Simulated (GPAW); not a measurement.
**SrFeO3 in GPAW: convergence with convergence criteria**

Input of the first run (convergence criteria density=0.001 energy=0.01 eigenstates=0.0001); the others differ in this setting and in those tied to it:

File run.py:

```python
from ase import Atoms
from ase.dft.bandgap import bandgap
from ase.io import write
from ase.units import GPa
from gpaw import GPAW, PW

atoms = Atoms(['Sr', 'Fe', 'O', 'O', 'O'],
              cell=[[3.8288137933, 0.0, 0.0],
                    [0.0, 3.8288137933, 0.0],
                    [0.0, 0.0, 3.8288137933]],
              scaled_positions=[[0.0, 0.0, 0.0],
                                [0.5, 0.5, 0.5],
                                [0.5, 0.5, 0.0],
                                [0.5, 0.0, 0.5],
                                [0.0, 0.5, 0.5]],
              pbc=True)
atoms.set_initial_magnetic_moments([0.0, 3.0, 0.0, 0.0, 0.0])

calc = GPAW(mode=PW(800),
            xc='PBE',
            kpts={'size': (5, 5, 5), 'gamma': True},
            occupations={'name': 'fermi-dirac', 'width': 0.05},
            nbands=33,
            convergence={'density': 0.001, 'energy': 0.01, 'eigenstates': 0.0001},
            maxiter=100,
            txt='gpaw.txt')
atoms.calc = calc
energy = atoms.get_potential_energy()
forces = atoms.get_forces()
stress = atoms.get_stress()
calc.write('gs.gpw')
write('result.traj', atoms)
print(f'Energy: {energy:.6f} eV')
print('Forces (eV/A):')
print(forces.round(4))
print('Stress (GPa):', (stress / GPa).round(3))
print('Moments:', calc.get_magnetic_moments().round(3))
print('Fermi level:', round(calc.get_fermi_level(), 4), 'eV')
print(f'Gap: {bandgap(calc)[0]:.4f} eV, direct: {bandgap(calc, direct=True)[0]:.4f} eV')
```

Potentials or basis: GPAW PAW data sets (gpaw-data 1.2.1), pw.

The run is started by

```sh
$ OMP_NUM_THREADS=1 python run.py
```

The cell is a database's computed one.

Hardware: 1 thread of Arm Neoverse V1, with other jobs on the host.

| convergence criteria | energy less the tightest run, at zero smearing (meV/atom) | SCF cycles | CPU time (s) | peak memory (GiB) |
| --- | --- | --- | --- | --- |
| density=0.001 energy=0.01 eigenstates=0.0001 | 0.00 | 9 | 33 | 0.2 |
| default | 0.00 | 11 | 39 | 0.21 |
| density=1e-05 energy=1e-05 | 0.00 | 13 | 42 | 0.21 |
| density=1e-05 forces=0.0001 | 0.00 | 14 | 43 | 0.21 |
| density=1e-06 energy=1e-06 eigenstates=1e-10 | 0.00 | 14 | 46 | 0.21 |

Against the tightest run, the energy stays within 1 meV/atom from density=0.001 energy=0.01 eigenstates=0.0001 on. The tightest run that finished is the yardstick and may itself not be fully converged.

Caveat, for the tightest run too: a cell with one magnetic atom can't hold antiferromagnetic order, which such compounds often take; semilocal functionals often make such compounds metallic where correlation or magnetic order opens a gap, which also shifts bond lengths.
